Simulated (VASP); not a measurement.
Fe2O3 (Hematite):

```
Fe O
1.0
     2.51900    1.45435    4.59067
    -2.51900    1.45435    4.59067
     0.00000   -2.90869    4.59067
Fe O
4 6
Direct
  0.35530 0.35530 0.35530
  0.14470 0.14470 0.14470
  0.64470 0.64470 0.64470
  0.85530 0.85530 0.85530
  0.55590 0.25000 0.94410
  0.25000 0.94410 0.55590
  0.94410 0.55590 0.25000
  0.44410 0.75000 0.05590
  0.75000 0.05590 0.44410
  0.05590 0.44410 0.75000
```

Base run:

* Program: VASP 6.6.1
* Functional: PBE
* Potentials or basis: VASP PAW PBE potentials, release 64 (Fe, O)
* Cutoff: 520 eV
* k mesh: 7 × 7 × 7
* Occupations: fermi-dirac, width 0.05 eV
* Spin: collinear spin, ferromagnetic start
* Starting moments: [3.0, 3.0, 3.0, 3.0, 0.0, 0.0, 0.0, 0.0, 0.0, 0.0] μB

Its results: net moment 13.54 μB per cell.

Q: The run is repeated on the same cell with these changes: occupations from fermi-dirac, width 0.05 eV to gaussian, width 0.012 eV; further incar settings from ALGO = Fast; EDIFF = 1e-06; NBANDS = 49 to ALGO = Fast; EDIFF = 1e-07; NBANDS = 49. What comes out?

A: Net moment 13.69 μB per cell; site moments Fe +3.10; O +0.15 μB.

Caveats: only a ferromagnetic start was run, and an antiferromagnetic order may lie lower in energy.

Wall times with 10 atoms in the input: PBE single point, 14 min on one MPI rank of Intel Xeon Platinum 8259CL (Skylake/Cascade Lake); PBE band structure, 22 min on one MPI rank of Intel Xeon Platinum 8488C (Sapphire Rapids). Launch command: `mpirun -np 1 vasp_std > vasp.out`. Each time covers all that its run computed. The hosts were shared with other jobs, which can slow a run.
